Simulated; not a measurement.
# ZrS: band structure with r2SCAN

Crystal: ZrS.

```
CELL_PARAMETERS angstrom
0.00000 2.62500 2.62500
2.62500 0.00000 2.62500
2.62500 2.62500 0.00000
ATOMIC_POSITIONS crystal
Zr 0.00000 0.00000 0.00000
S 0.50000 0.50000 0.50000
```

```json
{"Program": "unnamed code", "Task": "band structure", "Functional": "r2SCAN", "Potentials or basis": "all-electron LAPW, scalar-relativistic", "Cutoff": "212 eV (chosen from the basis error)", "Basis error allowed": "0.001 eV/atom", "k mesh": "9 × 9 × 9", "Occupations": "fermi-dirac, width 0.05 eV", "Spin": "no spin polarisation"}
```

| Quantity | Value |
| --- | --- |
| Pressure | -2.0 GPa |
| Band gap along the path | none (metal or under the smearing width) |

Levels at the corners of the path, in eV from the Fermi level:
| point | band 18 | band 19 | band 20 | band 21 | band 22 | band 23 | band 24 | band 25 |
| --- | --- | --- | --- | --- | --- | --- | --- | --- |
| Γ | -3.92 | -3.92 | -3.92 | -1.37 | -1.37 | -1.37 | -0.63 | -0.63 |
| X | -6.70 | -4.89 | -4.89 | -3.47 | 0.59 | 2.43 | 2.43 | 3.09 |
| W | -6.53 | -6.32 | -6.32 | 0.05 | 0.05 | 1.97 | 2.44 | 2.53 |
| K | -6.70 | -6.55 | -5.70 | -1.47 | 1.84 | 2.05 | 2.64 | 2.65 |
| Γ | -3.92 | -3.92 | -3.92 | -1.37 | -1.37 | -1.37 | -0.63 | -0.63 |
| L | -8.44 | -6.37 | -6.37 | 1.54 | 1.54 | 1.89 | 2.14 | 5.83 |
| U | -6.70 | -6.55 | -5.70 | -1.47 | 1.84 | 2.05 | 2.64 | 2.65 |
| W | -6.53 | -6.32 | -6.32 | 0.05 | 0.05 | 1.97 | 2.44 | 2.53 |

Run time: 11 s on 1 thread of Arm Neoverse V2, on a shared host, peak memory 0.34 GiB.
